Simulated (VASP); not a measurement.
Crystal: SiO2.

```
Si O
1.0
     4.94479    0.00000    0.00000
    -2.47240    4.28232    0.00000
     0.00000    0.00000    5.43951
Si O
3 6
Direct
  0.53075 0.00000 0.33333
  0.00000 0.53075 0.66667
  0.46925 0.46925 0.00000
  0.41256 0.14393 0.11779
  0.85607 0.26863 0.45113
  0.73137 0.58744 0.78446
  0.14393 0.41256 0.88221
  0.26863 0.85607 0.54887
  0.58744 0.73137 0.21554
```

Base run:

| Item | Value |
| --- | --- |
| Program | VASP 6.6.1 |
| Functional | PBEsol |
| Potentials or basis | VASP PAW PBE potentials, release 64 (Si, O_h) |
| Cutoff | 900 eV |
| k mesh | 6 × 6 × 4 |
| Occupations | gaussian, width 0.02 eV |
| Spin | no spin polarisation |

Its results: band gap on the k mesh 5.73 eV, indirect (least direct gap 6.04 eV); pressure -0.4 GPa; largest force 0.019 eV/Å.

Problem. The run is repeated on the same cell with these changes: potentials or basis from VASP PAW PBE potentials, release 64 (Si, O_h) to VASP PAW PBE potentials, release 64 (Si, O); cutoff from 900 eV to 520 eV; occupations from gaussian, width 0.02 eV to gaussian, width 0.5 eV. What comes out?

Solution. Band gap on the k mesh 5.72 eV, indirect (least direct gap 6.03 eV); pressure 0.3 GPa; largest force 0.006 eV/Å.

Caveats: the PAW data sets were made with another functional, which shifts forces and pressure a little; the cell was measured hot, at 923 K; the cutoff is under 1.25 times the usual one of these potentials, so pressure, stress and relaxed cells hold a basis-set (Pulay) error (some runs).

A k mesh can miss the band edges.

Not every run made on this cell is shown here.

Timing: of two timed runs behind this (PBEsol single point; inputs of 9 atoms), the shorter took 1.9 min of wall time and the longer 3.9 min, on one MPI rank of AMD EPYC 9R14 (Zen 4). Launch command: `mpirun -np 1 vasp_std > vasp.out`. The hosts were shared, so the times are rough.
